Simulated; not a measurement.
ReB2: the effect of target pressure

Crystal: ReB2.

```
CELL_PARAMETERS angstrom
2.90000 0.00000 0.00000
-1.45000 2.51147 0.00000
0.00000 0.00000 7.47800
ATOMIC_POSITIONS crystal
Re 0.66667 0.33333 0.75000
Re 0.33333 0.66667 0.25000
B 0.66667 0.33333 0.45200
B 0.33333 0.66667 0.95200
B 0.66667 0.33333 0.04800
B 0.33333 0.66667 0.54800
```

Alike in all runs:

```yaml
Program: an electronic-structure code
Task: relaxation of cell and atoms
Functional: r2SCAN
Potentials_or_basis: built-in PAW
Cutoff: "500 eV (not typed: the program's choice for these potentials)"
k_mesh: 11 × 11 × 4
Occupations: fermi-dirac, width 0.05 eV
Spin: no spin polarisation
```

Each run relaxes the cell or the atoms first.

```tsv
target pressure	relaxed volume (Å³/atom)
0 GPa	9.07
2 GPa	9.02
5 GPa	8.95
10 GPa	8.83
20 GPa	?
30 GPa	8.42
```

Q: What does the run with target pressure 20 GPa give?

A: Relaxed volume 8.61 Å³/atom.

Worked out: In Murnaghan's law V^(-B') rises as a straight line in P. The other rows fit best with B' = 2.9, V0 = 9.07 Å³/atom and B0 = 361 GPa, which gives 8.62 Å³/atom at 20 GPa, against the run's 8.61.

Caveats: the plane-wave basis is chosen anew once the cell has moved, so the energies of steps on either side of that aren't comparable; the PAW data sets come from PBE, with cores solved anew for the run's functional, which leaves a small shift of forces and pressure.

Cost: 6 timed runs behind this (r2SCAN cell relaxation; inputs of 6 atoms) needed 14 to 28 s of wall time each (median 22 s), on 2 threads of Arm Neoverse V2. Launch command: `dft run input.yaml --threads 2 --pin off --max-ram 5632MiB --backend cpu --events-out ev --progress --plain --runs-dir out`. The hosts were shared, and the program was a development build.
